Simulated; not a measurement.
# NbRu (P4/mmm): convergence with wavefunction cutoff

Aim: find how far wavefunction cutoff must go before the results for NbRu settle, at PBE. This setting moves, with any that are tied to it; all else stays.

All numbers are computed with an electronic-structure code; they aren't measurements. Logs are shortened: lines on timing, memory, paths and dates and some standing lists are left out, and cuts for length are marked.

**1. Starting point**

The structure is tetragonal, space group P4/mmm (No. 123). The conventional cell has a = 3.000 Å, b = 3.000 Å, c = 3.380 Å, α = 90.00°, β = 90.00°, γ = 90.00°. Ru (site symmetry 4/mmm) has 8 Nb at 2.71 Å and 4 Ru at 3.00 Å as nearest neighbours. Around Nb (site symmetry 4/mmm) lie 8 Ru at 2.71 Å and 4 Nb at 3.00 Å.

**2. With wavefunction cutoff 200 eV**

input.yaml reads:

```yaml
crystal:
  lattice:
    - [3.0, 0.0, 0.0]
    - [0.0, 3.0, 0.0]
    - [0.0, 0.0, 3.38]
  atoms:
    - { symbol: Ru, position: [0.5, 0.5, 0.5] }
    - { symbol: Nb, position: [0.0, 0.0, 0.0] }
hamiltonian:
  xc: pbe
  pseudopotentials: { kind: paw_fr }
magnetization:
  noncollinear: true
  spin_orbit: true
kpoints:
  mp_grid: { grid: [7, 7, 7] }
scf:
  occupations: { method: cold, width: 0.05 }
output:
  forces: true
  stress: true
  eigenvalues: true
basis:
  ecutwfc: "200 eV"
```

Potentials or basis: built-in PAW.

Launch:

```bash
$ dft run input.yaml --threads 2 --pin off --max-ram 5632MiB --backend cpu --events-out ev --progress --plain --runs-dir out
```

Run time: 4.4 s. Hardware: 2 threads of Intel Xeon at 2.50GHz (Skylake/Cascade Lake), shared host; peak memory 0.39 GiB.

What came out:

- Free energy: -10422.2108 eV
- Pressure: 18.4 GPa
- Band gap on the k mesh: none (metal or under the smearing width)

**3. With wavefunction cutoff 250 eV**

input.yaml: that of step 2 with these lines changed.

```diff
@@ -23,2 +23,2 @@
 basis:
-  ecutwfc: "200 eV"
+  ecutwfc: "250 eV"
```

Potentials or basis: built-in PAW.

Launch:

```bash
$ dft run input.yaml --threads 2 --pin off --max-ram 5632MiB --backend cpu --events-out ev --progress --plain --runs-dir out
```

It took 4.4 s on 2 threads of Intel Xeon at 2.50GHz (Skylake/Cascade Lake), shared host; peak memory 0.41 GiB.

What came out:

```
Free energy            : -10432.1492 eV
Pressure               : 15.2 GPa
Band gap on the k mesh : none (metal or under the smearing width)
```

**4. With wavefunction cutoff 300 eV**

input.yaml: that of step 3 with these lines changed.

```diff
@@ -23,2 +23,2 @@
 basis:
-  ecutwfc: "250 eV"
+  ecutwfc: "300 eV"
```

Launch:

```bash
$ dft run input.yaml --threads 2 --pin off --max-ram 5632MiB --backend cpu --events-out ev --progress --plain --runs-dir out
```

Wall time 5.2 s (2 threads of Intel Xeon at 2.50GHz (Skylake/Cascade Lake), shared host); peak memory 0.43 GiB.

Results:

```
Free energy            : -10433.6887 eV
Pressure               : 12.7 GPa
Band gap on the k mesh : none (metal or under the smearing width)
```

**5. With wavefunction cutoff 350 eV**

input.yaml: that of step 4 with these lines changed.

```diff
@@ -23,2 +23,2 @@
 basis:
-  ecutwfc: "300 eV"
+  ecutwfc: "350 eV"
```

Launch:

```bash
$ dft run input.yaml --threads 2 --pin off --max-ram 5632MiB --backend cpu --events-out ev --progress --plain --runs-dir out
```

It took 5.5 s on 2 threads of Intel Xeon at 2.50GHz (Skylake/Cascade Lake), shared host; peak memory 0.45 GiB.

Results:

- Free energy: -10433.8642 eV
- Pressure: 12.9 GPa
- Band gap on the k mesh: none (metal or under the smearing width)

**6. With wavefunction cutoff 400 eV**

input.yaml: that of step 5 with these lines changed.

```diff
@@ -23,2 +23,2 @@
 basis:
-  ecutwfc: "350 eV"
+  ecutwfc: "400 eV"
```

Potentials or basis: built-in PAW.

Launch:

```bash
$ dft run input.yaml --threads 2 --pin off --max-ram 5632MiB --backend cpu --events-out ev --progress --plain --runs-dir out
```

It took 6.2 s on 2 threads of Intel Xeon at 2.50GHz (Skylake/Cascade Lake), shared host; peak memory 0.46 GiB.

The run converged. Its results:

| Item | Value |
| --- | --- |
| Free energy | -10433.8756 eV |
| Pressure | 12.9 GPa |
| Band gap on the k mesh | none (metal or under the smearing width) |

**7. With wavefunction cutoff 450 eV**

input.yaml: that of step 6 with these lines changed.

```diff
@@ -23,2 +23,2 @@
 basis:
-  ecutwfc: "400 eV"
+  ecutwfc: "450 eV"
```

Launch:

```bash
$ dft run input.yaml --threads 2 --pin off --max-ram 5632MiB --backend cpu --events-out ev --progress --plain --runs-dir out
```

Wall time 7.9 s (2 threads of Intel Xeon at 2.50GHz (Skylake/Cascade Lake), shared host); peak memory 0.48 GiB.

Results (log left out):

* Free energy: -10433.8776 eV
* Pressure: 12.9 GPa
* Band gap on the k mesh: none (metal or under the smearing width)

**8. With wavefunction cutoff 500 eV**

input.yaml: that of step 7 with these lines changed.

```diff
@@ -23,2 +23,2 @@
 basis:
-  ecutwfc: "450 eV"
+  ecutwfc: "500 eV"
```

Launch:

```bash
$ dft run input.yaml --threads 2 --pin off --max-ram 5632MiB --backend cpu --events-out ev --progress --plain --runs-dir out
```

Wall time 9.1 s (2 threads of Intel Xeon at 2.50GHz (Skylake/Cascade Lake), shared host); peak memory 0.48 GiB.

It converged, with:

```yaml
Free_energy: -10433.8792 eV
Pressure: 12.9 GPa
Band_gap_on_the_k_mesh: none (metal or under the smearing width)
```

**9. With wavefunction cutoff 600 eV**

input.yaml: that of step 8 with these lines changed.

```diff
@@ -23,2 +23,2 @@
 basis:
-  ecutwfc: "500 eV"
+  ecutwfc: "600 eV"
```

Potentials or basis: built-in PAW.

Launch:

```bash
$ dft run input.yaml --threads 2 --pin off --max-ram 5632MiB --backend cpu --events-out ev --progress --plain --runs-dir out
```

Run time: 12 s. Hardware: 2 threads of Intel Xeon at 2.50GHz (Skylake/Cascade Lake), shared host; peak memory 0.52 GiB.

The run converged. Its results:

- Free energy: -10433.8798 eV
- Pressure: 12.9 GPa
- Band gap on the k mesh: none (metal or under the smearing width)

**10. With wavefunction cutoff 800 eV**

input.yaml: that of step 9 with these lines changed.

```diff
@@ -23,2 +23,2 @@
 basis:
-  ecutwfc: "600 eV"
+  ecutwfc: "800 eV"
```

Potentials or basis: built-in PAW.

Launch:

```bash
$ dft run input.yaml --threads 2 --pin off --max-ram 5632MiB --backend cpu --events-out ev --progress --plain --runs-dir out
```

What it wrote:

```text
Warning: RAYON_NUM_THREADS=2 ignored (pool sized by the plan → 2); use --threads N
Engine: dft, x86_64-unknown-linux-gnu
Pseudopotentials: kind: paw_fr
Pseudopotential: Ru, paw_fr, valence charge 16, recommended cutoff 420 eV (normal), Ru.paw#standard-fr
Pseudopotential: Nb, paw_fr, valence charge 13, recommended cutoff 420 eV (normal), Nb.paw#standard-fr
Functional definition: PBE
  parameter kappa = 0.804
  parameter beta = 0.06672455060314922
  exchange = pbe_x(kappa = kappa, mu = beta*pi^2/3)
  correlation = pbe_c(beta = beta)
non-collinear run that drives no moment, with spin-orbit: no starting moment large enough to seed its density (crystal.atoms[].spin), no starting occupations that ask for one, no magnetisation constraint and no magnetic field, so the semilocal B_xc is pinned to zero
Crystal: 2 atoms, lattice volume = 30.420 Å³
Basis set: ecut = 800 eV, 1543 PW (Γ), exchange–correlation on 60×60×64 points (8 copies of the dense FFT grid, shifted against one another)
Bands: 38, of which v1, the nominal top of the filled ones, is band 29 counted from 1 (28 counted from 0)
Symmetry: 16 space group operations + 16 with time reversal
Magnetic group: BNS 123.340 (UNI 1000), of the structure as read, at distance tolerance 3.1e-5 Å
k-points: 40 of 343
Projection manifold: j_resolved (fully-relativistic pseudo-atomic orbitals)
Non-local potential: Ru, projectors of the file, l = 0: 3, l = 1: 4, l = 2: 4, l = 3: 2
Non-local potential: Nb, projectors of the file, l = 0: 3, l = 1: 4, l = 2: 4, l = 3: 2
PAW form: soft (Blöchl's): semilocal exchange-correlation on the pseudo side does not see the compensation charge
PAW one-centre angular grid: Ru, 590 points (default); XC on 64 Gauss nodes
PAW one-centre angular grid: Nb, 590 points (default); XC on 64 Gauss nodes
Initial density: superposition of atomic densities (chi_scale 0.1, normalization cell, long waves kept (reshape's long-wave potential 0.00 eV rms))
Initial wavefunctions: pseudopotential atomic-orbital guess
Functional: x = pbe(κ = 0.804, μ = 0.2195149727645171), c = pbe(β = 0.06672455060314922)
SCF iter   1: F=—  HF=-10435.773179 eV  |F-HF|=—  |Δ(HF+E_count)|=         —  Δρ=1.72e-1  dr2=1.18e1  dr2_m=0.00e0 (ungated)  ethr=3.10e-3  |M|=0.00e0 ∫|m|=0.00e0 μB  |m|>n=0.0e0 m-floor=0.0e0 τ_xc=0.0e0  β_m=0.30  ⟨swp⟩=7.2  Hψ=3482  notcnv=0  defer=4
preconditioner: auto → none  [metal: Δε(μ)=0.024 eV  Ē_g=5.475 eV  σ=0.050 eV  W_gap=0.36  n_scr=6 (ndim 8)  ℏωp=24.3 eV  f_vac=0.000  D(μ)=3.53/eV (n_scr^D=40)  sad-step TF]
SCF iter   2: F=—  HF=-10434.249975 eV  |F-HF|=—  |Δ(HF+E_count)|=    1.52e0  S|Δr|=    0.00e0  Δρ=6.70e-2  dr2=1.23e0  dr2_m=0.00e0 (ungated)  ethr=3.10e-3  |M|=0.00e0 ∫|m|=0.00e0 μB  |m|>n=0.0e0 m-floor=0.0e0 τ_xc=0.0e0  β_m=0.34  ⟨swp⟩=2.1  Hψ=1554  notcnv=0  defer=104
SCF iter   3: F=—  HF=-10433.958849 eV  |F-HF|=—  |Δ(HF+E_count)|=   2.91e-1  S|Δr|=    0.00e0  Δρ=4.47e-2  dr2=7.12e-1  dr2_m=0.00e0 (ungated)  ethr=3.10e-3  |M|=0.00e0 ∫|m|=0.00e0 μB  |m|>n=0.0e0 m-floor=0.0e0 τ_xc=0.0e0  β_m=0.36  ⟨swp⟩=2.1  Hψ=1173  notcnv=0  defer=106
SCF iter   4: F=—  HF=-10433.870253 eV  |F-HF|=—  |Δ(HF+E_count)|=   8.86e-2  S|Δr|=    0.00e0  Δρ=1.41e-2  dr2=2.58e-2  dr2_m=0.00e0 (ungated)  ethr=2.45e-3  |M|=0.00e0 ∫|m|=0.00e0 μB  |m|>n=0.0e0 m-floor=0.0e0 τ_xc=0.0e0  β_m=0.60  ⟨swp⟩=2.3  Hψ=1126  notcnv=0  defer=108
SCF iter   5: F=—  HF=-10433.880613 eV  |F-HF|=—  |Δ(HF+E_count)|=   1.04e-2  S|Δr|=    0.00e0  Δρ=2.81e-3  dr2=2.56e-3  dr2_m=0.00e0 (ungated)  ethr=8.89e-5  |M|=0.00e0 ∫|m|=0.00e0 μB  |m|>n=0.0e0 m-floor=0.0e0 τ_xc=0.0e0  β_m=0.53  ⟨swp⟩=2.0  Hψ=1536  notcnv=0  defer=108
SCF iter   6: F=—  HF=-10433.880113 eV  |F-HF|=—  |Δ(HF+E_count)|=   5.00e-4  S|Δr|=    0.00e0  Δρ=1.02e-3  dr2=3.70e-4  dr2_m=0.00e0 (ungated)  ethr=8.84e-6  |M|=0.00e0 ∫|m|=0.00e0 μB  |m|>n=0.0e0 m-floor=0.0e0 τ_xc=0.0e0  β_m=0.76  ⟨swp⟩=2.3  Hψ=952  notcnv=0  defer=108
SCF iter   7: F=—  HF=-10433.880034 eV  |F-HF|=—  |Δ(HF+E_count)|=   7.96e-5  S|Δr|=    0.00e0  Δρ=2.23e-4  dr2=1.99e-5  dr2_m=0.00e0 (ungated)  ethr=1.27e-6  |M|=0.00e0 ∫|m|=0.00e0 μB  |m|>n=0.0e0 m-floor=0.0e0 τ_xc=0.0e0  β_m=0.76  ⟨swp⟩=2.2  Hψ=1001  notcnv=0  defer=108
SCF iter   8: F=—  HF=-10433.880031 eV  |F-HF|=—  |Δ(HF+E_count)|=   2.35e-6  S|Δr|=    0.00e0  Δρ=3.27e-5  dr2=2.78e-7  dr2_m=0.00e0 (ungated)  ethr=6.85e-8  |M|=0.00e0 ∫|m|=0.00e0 μB  |m|>n=0.0e0 m-floor=0.0e0 τ_xc=0.0e0  β_m=0.81  ⟨swp⟩=2.2  Hψ=1004  notcnv=0  defer=108
SCF iter   9: F=-10433.880031 eV  HF=-10433.880031 eV  |F-HF|=1.44e-9  |Δ(HF+E_count)|=   3.25e-8  S|Δr|=    0.00e0  Δρ=3.10e-6  dr2=2.54e-9  dr2_m=0.00e0 (ungated)  ethr=3.45e-10  |M|=0.00e0 ∫|m|=0.00e0 μB  |m|>n=0.0e0 m-floor=0.0e0 τ_xc=0.0e0  ⟨swp⟩=9.4  Hψ=3500  notcnv=0
SCF 1 converged in 9 iterations: F = -10433.880031 eV  dr2 = 2.54e-9
SCF converged after 9 iterations
Stability not checked: this state was not tested for a lower state beside it, because cold or Methfessel-Paxton smearing, or corrected tetrahedra, fill the levels in a way that the test cannot read (fill_not_monotonic; see scf.lower_state_search)
Magnetization: |M| = 0.0000 μB,  M = (+0.0000, +0.0000, +0.0000) μB
Absolute magnetization: 0.0000 μB (∫|m|)
  site 0: m = (+0.0000, +0.0000, +0.0000) μB, |m| = 0.0000 μB  (R = 1.12 Å)
  site 1: m = (+0.0000, +0.0000, +0.0000) μB, |m| = 0.0000 μB  (R = 1.12 Å)
Free energy (F): -10433.880031 eV
Harris-Foulkes:  -10433.880031 eV  (|F-HF|=1.44e-9)
Internal energy: -10433.879123 eV  (E = F + TS)
E sigma→0 (E₀):  -10433.879729 eV
Entropy (-TS):   -0.000908 eV (-0.454 meV/atom)
Fermi energy:    21.717636 eV
--- Per-component energies (eV) ---
  E_band       = -113.358546
  E_kinetic    = 913.476481
  E_local      = -2005.696437  (includes V_loc(G=0)·N_el)
  E_nonlocal   = 461.990462
  E_hartree    = 650.741219
  E_xc         = -367.837045
  E_vxc        = -454.487259  (∫ρ·V_xc dr)
  E_paw        = -6536.652737  (= ΣΔE_a)
  E_vpaw       = -330.124692  (= ΣTr[D̂ρ^β])
  E_aug_tail   = 0.000051  (compensation charges beyond the density's cutoff)
  E_ewald      = -3549.901119
  E_smearing   = -0.000908  (= −TS)
  E_closure    = 0.000000  (closes the sum)
  Σ components = -10433.880031   (vs F -10433.880031, Δ=0.00e0)
--- Forces (eV/Å), atoms counted from 1 ---
  atom   1  Ru    -0.00000000     0.00000000     0.00000000
  atom   2  Nb     0.00000000     0.00000000     0.00000000
  max |Σ_I F_I| component: 3.75e-30 eV/Å
--- Stress (GPa, compression-positive) ---
       14.045431       0.000000       0.000000
        0.000000      14.045431       0.000000
        0.000000       0.000000      10.537747
  P = ⅓ Tr σ = 12.8762 GPa (128.762 kbar)
--- Band table (eV; the first three rows and the last of 40) ---
  k-point 0: bands = ["-51.0960", "-51.0960", "-33.5908", "-33.5908", "-23.4139", "-23.4139", "-20.0566", "-20.0566", "-19.9878", "-19.9878", "-10.9059", "-10.9059", "-8.8255", "-8.8255", "-8.6930", "-8.6930", "14.2245", "14.2245", "15.7840", "15.7840", "16.0427", "16.0427", "19.2852", "19.2852", "19.3947", "19.3947", "20.3690", "20.3690", "21.9606", "21.9606", "23.4425", "23.4425", "25.4939", "25.4939", "25.6581", "25.6581", "25.8211", "25.8211"]
  k-point 1: bands = ["-51.0954", "-51.0954", "-33.5900", "-33.5900", "-23.4142", "-23.4142", "-20.0592", "-20.0592", "-19.9856", "-19.9856", "-10.9227", "-10.9227", "-8.8607", "-8.8607", "-8.6960", "-8.6960", "14.6110", "14.6110", "16.0695", "16.0695", "16.2329", "16.2329", "19.3636", "19.3636", "19.4785", "19.4785", "20.4738", "20.4738", "21.5184", "21.5184", "23.3722", "23.3722", "24.8312", "24.8312", "24.9708", "24.9708", "25.3249", "25.3249"]
  k-point 2: bands = ["-51.0939", "-51.0939", "-33.5881", "-33.5881", "-23.4147", "-23.4147", "-20.0649", "-20.0649", "-19.9808", "-19.9808", "-10.9619", "-10.9619", "-8.9369", "-8.9369", "-8.7029", "-8.7029", "15.6471", "15.6471", "16.7708", "16.7708", "16.7817", "16.7817", "19.6022", "19.6022", "19.7310", "19.7310", "20.4235", "20.4235", "20.7835", "20.7835", "22.9824", "22.9824", "23.4237", "23.4237", "23.5809", "23.5809", "24.7966", "24.7966"]
  k-point 39: bands = ["-51.0644", "-51.0644", "-33.4625", "-33.4625", "-23.5022", "-23.5022", "-20.1587", "-20.1587", "-20.1172", "-20.1172", "-11.2481", "-11.2481", "-9.2633", "-9.2633", "-9.0968", "-9.0968", "17.7380", "17.7380", "18.0538", "18.0538", "18.2709", "18.2709", "18.7117", "18.7117", "19.3160", "19.3160", "19.3850", "19.3850", "21.6058", "21.6058", "22.4108", "22.4108", "24.7363", "24.7363", "25.6700", "25.6700", "30.2060", "30.2060"]
```

It took 16 s on 2 threads of Intel Xeon at 2.50GHz (Skylake/Cascade Lake), shared host; peak memory 0.59 GiB.

What came out:

```yaml
Free_energy: -10433.8800 eV
Pressure: 12.9 GPa
Band_gap_on_the_k_mesh: none (metal or under the smearing width)
```

**11. The series at a glance**

| wavefunction cutoff | energy less the tightest run, at zero smearing (meV/atom) | pressure (GPa) | SCF cycles | CPU time (s) | peak memory (GiB) |
| --- | --- | --- | --- | --- | --- |
| 200 eV | 5834.68 | 18.39 | 11 | 8 | 0.39 |
| 250 eV | 865.43 | 15.16 | 9 | 8.2 | 0.41 |
| 300 eV | 95.69 | 12.65 | 9 | 9.6 | 0.43 |
| 350 eV | 7.90 | 12.86 | 9 | 10 | 0.45 |
| 400 eV | 2.20 | 12.90 | 9 | 12 | 0.46 |
| 450 eV | 1.22 | 12.89 | 9 | 15 | 0.48 |
| 500 eV | 0.43 | 12.88 | 9 | 17 | 0.48 |
| 600 eV | 0.12 | 12.88 | 9 | 22 | 0.52 |
| 800 eV | 0.00 | 12.88 | 9 | 30 | 0.59 |

Against the tightest run, the energy stays within 1 meV/atom from 500 eV on; the pressure stays within 0.1 GPa from 350 eV on. The tightest run that finished is the yardstick and may itself not be fully converged.
